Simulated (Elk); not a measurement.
# KF (Carobbiite) in Elk: the effect of functional

Crystal: KF (Carobbiite).

```
K F
1.0
     0.00000    2.67185    2.67185
     2.67185    0.00000    2.67185
     2.67185    2.67185    0.00000
K F
1 1
Direct
  0.00000 0.00000 0.00000
  0.50000 0.50000 0.50000
```

Alike in all runs:

- Program: Elk 11.2.3 (patched build)
- Task: band structure
- Potentials or basis: APW+lo
- rgkmax: 8
- k mesh: 9 × 9 × 9
- Occupations: fermi-dirac, width 0.05 eV
- Spin: no spin polarisation

One run gave: gap on the mesh 6.18 eV. Which functional did it use?
A. LDA
B. PBEsol
C. PBE
D. TB-mBJ

C.

```csv
functional,gap on the mesh (eV)
PBE,6.18
LDA,5.80
PBEsol,6.05
TB-mBJ,10.21
```

Caveats: this is a model potential without an energy functional, so only levels have meaning (some runs).

Run times: 4 timed runs behind this (inputs of 2 atoms) took 12 to 50 s of wall time each, on 2 threads of Intel Xeon Platinum 8259CL (Skylake/Cascade Lake). The hosts were shared, so the times are rough.
